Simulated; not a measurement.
Clean, relaxed (100) surface of GaP, space group F-43m (No. 216) (top face towards +c; atoms held fixed, by place in the list: 1, 2, 3):

```xyz
6
Lattice="3.8541 0.0000 0.0000 0.0000 3.8541 0.0000 0.0000 0.0000 23.8131" Properties=species:S:1:pos:R:3 pbc="T T T"
P     0.0000    1.9270    8.5000
Ga    1.9270    1.9270    9.8626
P     1.9270    0.0000   11.2253
Ga    0.0000    0.0000   12.5487
P     0.0000    1.9270   13.9587
Ga    1.9270    1.9270   15.3611
```

The calculation used an electronic-structure code, DFT r2SCAN, scalar-relativistic, plane waves, PAW. Plane waves to 500 eV, a k mesh through Γ of 7×7×1 on the computed 6-atom cell and Gaussian smearing (0.05 eV); no spin polarisation. The cell repeats along c with a dipole correction in the vacuum.

With the adsorbate the run is spin-polarised, so any moments that the slab's own atoms take up count into E_ads.

OH is adsorbed on the top face, one adsorbate per 14.9 Å², and relaxed from 2 starting sites (fractions of a and b). E_ads counts from the clean slab and the free adsorbate (spin-polarised where it has unpaired electrons); negative means bound. Heights count from the highest slab atom after relaxation. Δφ is the top face's. Δp counts per cell along +c. Bonded neighbours lie within 1.25 times the sum of covalent radii (1.35 for H) and, on that scale, within 12 % of the closest. With the adsorbate the cell is lengthened along c to keep the vacuum.

| start | ends at | E_ads (eV) | height (Å) | shortest contact | Δφ (eV) | Δp (e·Å) | whole? |
| --- | --- | --- | --- | --- | --- | --- | --- |
| top (Ga) at (0.50, 0.50) | (0.50, 0.00), 2 bonded neighbours (Ga) | -4.39 | 0.88 | O–Ga 2.07 Å | -2.14 | +0.175 | yes |
| hollow (Ga-Ga) at (0.00, 0.00), 0.9 Å under the top layer | (0.18, 0.74), 1 bonded neighbour (P), largest slab move 2.1 Å | -1.84 | -1.92 | O–P 1.73 Å | -0.84 | +0.069 | yes |

Among the sites tried, the lowest end comes from the top (Ga) at (0.50, 0.50) start; other sites may lie lower.

Each end is the local minimum or symmetric point that its start leads to. Where slab atoms move by over 1 Å the face has restacked or been rebuilt, which that row's energy includes. The slab is only 6.8 Å thick, so the energies aren't converged with thickness.

The state reached may not be the lowest one.

Wall time of the runs, where recorded: r2SCAN cell relaxation (2 atoms), 9.9 s on one thread; r2SCAN relaxation (4 runs, 2 to 8 atoms), 98 s to 66 min each on 2 to 4 threads. They ran on various Arm Neoverse processors (where recorded). Launch command of the longest: `dft run input.yaml --threads 4 --pin off --max-ram 10240MiB --backend cpu --events-out ev --progress --plain --runs-dir out`. Each time covers all that its run computed. Some hosts were shared, and the program was a development build.
